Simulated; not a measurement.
GdP (Fm-3m); volume scaled by 0.95.

```yaml
crystal:
  lattice:
    - [0.00000, 2.82129, 2.82129]
    - [2.82129, 0.00000, 2.82129]
    - [2.82129, 2.82129, 0.00000]
  atoms:
    - { symbol: Gd, position: [0.00000, 0.00000, 0.00000] }
    - { symbol: P, position: [0.50000, 0.50000, 0.50000] }
```

The reference geometry is a structure from the Materials Project; nothing is relaxed.

Functional, mesh and filling: PBE, 9×9×9 k mesh, Fermi–Dirac smearing of 0.05 eV. LAPW is all-electron LAPW. Site moments are integrated in spheres about the atoms. Start moments (μB): Gd1 7.

The self-consistent cycle went as follows.

```json
{"iteration": "1", "Harris–Foulkes energy less the last (meV)": "-155.133", "density residual (eV)": "1.1e+00", "M (μB)": "6.9946", "∫|m| (μB)": "7.1121"}
{"iteration": "2", "Harris–Foulkes energy less the last (meV)": "106.375", "density residual (eV)": "1.3e-01", "M (μB)": "6.9855", "∫|m| (μB)": "7.1320"}
{"iteration": "3", "Harris–Foulkes energy less the last (meV)": "56.978", "density residual (eV)": "1.4e-02", "M (μB)": "6.9811", "∫|m| (μB)": "7.1399"}
{"iteration": "4", "Harris–Foulkes energy less the last (meV)": "18.495", "density residual (eV)": "1.3e-03", "M (μB)": "6.9804", "∫|m| (μB)": "7.1427"}
{"iteration": "5", "Harris–Foulkes energy less the last (meV)": "3.763", "density residual (eV)": "4.5e-05", "M (μB)": "6.9807", "∫|m| (μB)": "7.1434"}
{"iteration": "6", "Harris–Foulkes energy less the last (meV)": "0.340", "density residual (eV)": "7.4e-06", "M (μB)": "6.9811", "∫|m| (μB)": "7.1419"}
{"iteration": "7", "Harris–Foulkes energy less the last (meV)": "0.003", "density residual (eV)": "4.4e-07", "M (μB)": "6.9812", "∫|m| (μB)": "7.1405"}
{"iteration": "8", "Harris–Foulkes energy less the last (meV)": "0.000", "density residual (eV)": "1.3e-08", "M (μB)": "6.9812", "∫|m| (μB)": "7.1400"}
{"iteration": "9", "Harris–Foulkes energy less the last (meV)": "0.000", "density residual (eV)": "2.0e-09", "M (μB)": "6.9812", "∫|m| (μB)": "7.1398"}
```

Site moments (μB): Gd1 7.01, P2 -0.07. Cell moment 6.98 μB.

Without U a semilocal functional puts the f levels too near the Fermi level, which can change moments and the order of magnetic states; site and cell moments are spin moments. Spin–orbit coupling is left out although heavy atoms are present. With open f shells a run can end in a state that isn't the lowest. These are results for the start and cell typed. The real compound can order otherwise, in a larger cell, or not at all, since semilocal functionals at zero temperature often overstate magnetism.

The run behind this (2 atoms in its input) took 19 s of wall time on one thread of Arm Neoverse V2, with a peak memory of 0.42 GiB. The command was `dft run input.yaml --threads 1 --pin off --max-ram 3072MiB --backend cpu --events-out ev --progress --plain --runs-dir out`. The host was shared with other jobs. The program was a development build.
